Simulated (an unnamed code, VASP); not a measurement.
Given: the input of a run of VASP 6.6.1 on InAs.

INCAR

```
SYSTEM = InAs
AGGAC = 1.0
AGGAX = 1.0
ALDAC = 0.0
ALDAX = 1.0
ALGO = Normal
EDIFF = 1E-6
EDIFFG = -0.02
ENCUT = 600
GGA = B5
IBRION = 2
ISIF = 3
ISMEAR = -1
IVDW = 12
LASPH = .TRUE.
LCHARG = .FALSE.
LREAL = .FALSE.
LWAVE = .FALSE.
NELM = 100
NSW = 40
PREC = Accurate
SIGMA = 0.05
VDW_A1 = 0.4298
VDW_A2 = 4.2359
VDW_S6 = 1.0
VDW_S8 = 2.6996
```

File KPOINTS:

```
k-points
0
G
  7 7 4
  0 0 0
```

The input POSCAR:

```
InAs
1.0
    4.3113997005      0.0000000000      0.0000000000
   -2.1556998503      3.7337816665      0.0000000000
    0.0000000000      0.0000000000      7.0887855800
In As
2 2
Direct
    0.3333333333      0.6666666667      0.0005881400
    0.6666666667      0.3333333333      0.5005881400
    0.3333333333      0.6666666667      0.3749118600
    0.6666666667      0.3333333333      0.8749118600
```

Potentials or basis: VASP PAW PBE potentials, release 64 (In_d, As).

Command:

```bash
$ cat potpaw_PBE.64/In_d/POTCAR potpaw_PBE.64/As/POTCAR > POTCAR
$ mpirun -np 1 vasp_std > vasp.out
```

Problem. Translate it to the unnamed code. Potentials there: unnamed-code PAW.

Solution. As run (the cutoff follows the program's own potentials):

Contents of input.yaml:

```yaml
crystal:
  lattice:
    - [4.3113997005, 0.0, 0.0]
    - [-2.1556998503, 3.7337816665, 0.0]
    - [0.0, 0.0, 7.08878558]
  atoms:
    - { symbol: In, position: [0.3333333333, 0.6666666667, 0.00058814] }
    - { symbol: In, position: [0.6666666667, 0.3333333333, 0.50058814] }
    - { symbol: As, position: [0.3333333333, 0.6666666667, 0.37491186] }
    - { symbol: As, position: [0.6666666667, 0.3333333333, 0.87491186] }
hamiltonian:
  xc: blyp
  pseudopotentials: { kind: paw }
  dispersion: d3bj
kpoints:
  mp_grid: { grid: [7, 7, 4] }
scf:
  occupations: { method: fermi_dirac, width: 0.05 }
output:
  forces: true
  stress: true
relax:
  f_tol: 0.01
  max_steps: 40
  cell: { stress_tol: 0.05 }
```

Potentials or basis: unnamed-code PAW.

The run is started by

```bash
$ dft run input.yaml --threads 2 --pin off --max-ram 5632MiB --backend cpu --events-out ev --progress --plain --runs-dir out
```

Both were run:

|  | VASP | unnamed code | unnamed code less VASP |
| --- | --- | --- | --- |
| relaxed volume (Å³/atom) | 28.82 | 28.71 | -0.116 |
| relaxed cell length with the largest relative difference (Å) | 4.325 | 4.315 | -0.0095 |

The two sets of potentials don't hold the same shells in valence.

Caveats: the PAW data sets were made with another functional, which shifts forces and pressure a little (VASP); pairwise dispersion overbinds metals, which lowers pressure and volume (VASP); the PAW data sets come from PBE, with cores solved anew for the run's functional, which leaves a small shift of forces and pressure (unnamed code).

Time and hardware:

- unnamed code: 21 s of wall time on 2 threads of an Intel Xeon at 2.5 GHz (Skylake/Cascade Lake), started by `dft run input.yaml --threads 2 --pin off --max-ram 5632MiB --backend cpu --events-out ev --progress --plain --runs-dir out`.

Each run was timed once on a host shared with other jobs, which can slow it. The unnamed code's time covers its whole relaxation, of 4 steps. The unnamed code was a development build.
